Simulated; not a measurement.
Density of states of CuSiO3 (Pmma, a = 8.640 Å, b = 2.850 Å, c = 4.731 Å, α = 90.00°, β = 90.00°, γ = 90.00°), in states per eV and primitive cell, averaged over bins of 0.5 eV. Level of theory: DFT PBE+D3(BJ), scalar-relativistic, plane waves, PAW.

Cutoff 420 eV; k points 4×12×8 on the computed 10-atom cell (Γ-centred); Gaussian smearing, width 0.02 eV; collinear spin from starting moments 0 0 0.72 0.72 0.14 0.14 0.14 0.14 0 0 μB.

The cell is relaxed at this level. The states (both spins) are summed by tetrahedra on a 6×18×12 mesh at the self-consistent density. Energies are bin centres; the table starts no lower than −8 eV and ends at 6 eV, or lower where the solved bands end.

The gap is 0.44 eV at this level, with the zero inside it.

```
E − E_F (eV) total O 2p down O 2p up Cu 3d down Cu 3d up Si 3p down Si 3p up Cu 4s up Si 3s down Si 3s up
       -7.80   0.70       0.30     0.18        0.04      0.03        0.03      0.02      0.01        0.02      0.01
       -7.30   4.60       1.13     2.09        0.08      0.28        0.23      0.41      0.07        0.02      0.03
       -6.80   7.01       2.21     2.77        0.20      0.56        0.39      0.40      0.08        0.03      0.03
       -6.30   6.41       2.80     1.94        0.30      0.41        0.37      0.23      0.05        0.02      0.01
       -5.80   3.82       1.41     1.27        0.26      0.46        0.14      0.06      0.04        0.00      0.00
       -5.30   4.72       1.56     2.12        0.13      0.43        0.08      0.10      0.04        0.00      0.01
       -4.80   7.08       2.70     2.61        0.68      0.61        0.09      0.09      0.03        0.00      0.01
       -4.30  10.03       3.77     3.79        0.95      1.02        0.07      0.07      0.04        0.01      0.01
       -3.80   9.40       3.84     3.19        0.91      1.05        0.07      0.06      0.03        0.00      0.00
       -3.30   8.03       2.95     2.56        1.09      1.22        0.03      0.03      0.01        0.00      0.00
       -2.80   4.10       1.39     0.63        0.57      1.43        0.01      0.01      0.01        0.00      0.00
       -2.30  11.54       0.69     1.31        2.97      6.25        0.01      0.05      0.10        0.01      0.01
       -1.80  10.88       0.93     1.43        5.04      3.05        0.04      0.04      0.11        0.00      0.00
       -1.30   8.63       1.49     1.67        3.41      1.66        0.04      0.03      0.00        0.00      0.01
       -0.80   2.84       0.52     0.89        0.54      0.75        0.01      0.03      0.00        0.00      0.00
       -0.30   0.86       0.00     0.51        0.00      0.33        0.00      0.01      0.00        0.00      0.00
        0.20   1.97       0.50     0.00        1.25      0.00        0.03      0.00      0.00        0.01      0.00
        0.70   1.85       0.70     0.00        1.03      0.00        0.03      0.00      0.00        0.00      0.00
        1.20   0.19       0.09     0.00        0.10      0.00        0.00      0.00      0.00        0.00      0.00
        1.70   0.00       0.00     0.00        0.00      0.00        0.00      0.00      0.00        0.00      0.00
        2.20   0.00       0.00     0.00        0.00      0.00        0.00      0.00      0.00        0.00      0.00
        2.70   0.06       0.00     0.00        0.00      0.00        0.00      0.00      0.02        0.01      0.01
        3.20   0.25       0.01     0.01        0.00      0.00        0.00      0.00      0.05        0.02      0.03
        3.70   0.43       0.02     0.02        0.00      0.00        0.01      0.01      0.07        0.05      0.05
        4.20   0.78       0.04     0.04        0.01      0.00        0.05      0.05      0.09        0.09      0.10
        4.70   1.10       0.06     0.07        0.01      0.01        0.10      0.11      0.09        0.13      0.13
        5.20   1.23       0.08     0.09        0.01      0.01        0.12      0.16      0.13        0.09      0.10
        5.70   3.66       0.22     0.23        0.02      0.01        0.58      0.62      0.32        0.11      0.11
```

The columns after the total are the main Löwdin projections on the occupied valence shells of the potentials; 3 others are left out. The rest of the total lies in those, in shells that are empty in the free atom, which aren't projected, and between the atoms.

Only this magnetic start was tried.

Whether CuSiO3 exists in this form wasn't checked.

A run of the calculation behind this (10 atoms in its input, 3 SCF iterations) needed 4.1 min of wall time on 2 threads of Intel Xeon Platinum 8488C (Sapphire Rapids), with a peak memory of 1.8 GiB. Command: `dft run input.yaml --threads 2 --pin off --max-ram 5120MiB --backend cpu --events-out ev --progress --plain --runs-dir out`. The host was shared, and the program was a development build.
